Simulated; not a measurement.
EuF2:

```
CELL_PARAMETERS angstrom
0.00000 2.89800 2.89800
2.89800 0.00000 2.89800
2.89800 2.89800 0.00000
ATOMIC_POSITIONS crystal
Eu 0.00000 0.00000 0.00000
F 0.75000 0.75000 0.75000
F 0.25000 0.25000 0.25000
```

Base run:

| Item | Value |
| --- | --- |
| Program | unnamed code |
| Functional | PBEsol |
| Potentials or basis | built-in PAW |
| Cutoff | 420 eV (not typed: the program's choice for these potentials) |
| k mesh | 8 × 8 × 8 |
| Occupations | fermi-dirac, width 0.05 eV |
| Spin | collinear spin, ferromagnetic start |
| Starting moments | [7.0, 0.0, 0.0] μB |
| Hubbard terms | Eu f U = 2 eV |

Its results: band gap on the k mesh 0.42 eV, indirect (least direct gap 0.53 eV); pressure -0.7 GPa; net moment 7.00 μB per cell; site moments Eu +6.75; F -0.00 μB.

Q: After a change of settings the same cell gave: band gap on the k mesh 3.22 eV, indirect (least direct gap 3.37 eV); pressure 0.2 GPa; net moment 7.00 μB per cell; site moments Eu +6.77; F -0.01 μB. Which change was it?
A. hubbard terms from Eu f U = 2 eV to Eu f U = 8 eV
B. hubbard terms from Eu f U = 2 eV to none; hubbard projectors from ortho-atomic (the default) to none
C. hubbard terms from Eu f U = 2 eV to Eu f U = 6 eV

A: A.

Caveats: the magnetic or orbital state may not be the lowest; spin-orbit coupling is left out, which moves the levels of the heavy elements; a cell with one magnetic atom can't hold antiferromagnetic order, which such compounds often take; the PAW data sets come from PBE, with cores solved anew for the run's functional, which leaves a small shift of forces and pressure.

Wall times with 3 atoms in the input: PBEsol band structure, 5.9 s; PBEsol+U band structure (7 runs), 5.5 to 11 s each. They ran on 2 threads of Intel Xeon Platinum 8488C (Sapphire Rapids). Launch command: `dft run input.yaml --threads 2 --pin off --max-ram 5632MiB --backend cpu --events-out ev --progress --plain --runs-dir out`. The times give a sense of scale, and aren't a controlled comparison. The hosts were shared with other jobs. The program was a development build.
